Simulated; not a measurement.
Theory: DFT PBE, scalar-relativistic, plane waves, PAW. Settings: cutoff 420 eV, Γ-centred meshes spaced at most about 0.3 Å⁻¹, and about 0.25 Å⁻¹ or finer for metals (2π included), Gaussian smearing. No spin polarisation.

All energies are static (0 K, no zero-point motion).

Question: Which of these relaxed structures of TiS2 is the lowest in energy?
A.

```xyz
6
Lattice="3.9000 0.0000 0.0000 0.0000 3.9000 0.0000 0.0000 0.0000 6.4715" Properties=species:S:1:pos:R:3 pbc="T T T"
Ti    0.0000    1.9500    4.9269
Ti    1.9500    0.0000    1.5446
S     0.0000    0.0000    0.0000
S     1.9500    1.9500    0.0000
S     0.0000    1.9500    2.4453
S     1.9500    0.0000    4.0263
```

B.

```xyz
3
Lattice="1.7079 0.9861 6.8669 -1.7079 0.9861 6.8669 0.0000 -1.9721 6.8669" Properties=species:S:1:pos:R:3 pbc="T T T"
Ti    0.0000    0.0000    0.0000
S     0.0000    0.0000   15.1521
S     0.0000    0.0000    5.4486
```

Answer: B. The other, A, lies 0.38 eV/atom higher. Forms: B cadmium chloride type, R-3m; A P4/nmm. Counting S atoms around Ti (those within 1.25 times the shortest such distance or 1.15 times the sum of covalent radii; a plus sign parts nearer from farther groups): B has Ti 6; A has Ti 5+4. Both come from invented guesses. The lowest form computed isn't among them: it has the cadmium iodide type, space group P-3m1 (No. 164), 22.1 Å³/atom, is reached from a cell as deposited in COD and lies under 1 meV/atom below the best shown.

Weakly bound directions are ill-defined at this level, which has no dispersion term (R-3m), and this can change margins and order among such cells. Cells relaxed within their symmetry can be saddle points. Some structure types and database cells were kept out of the candidates from the start, so a known form may be missing.
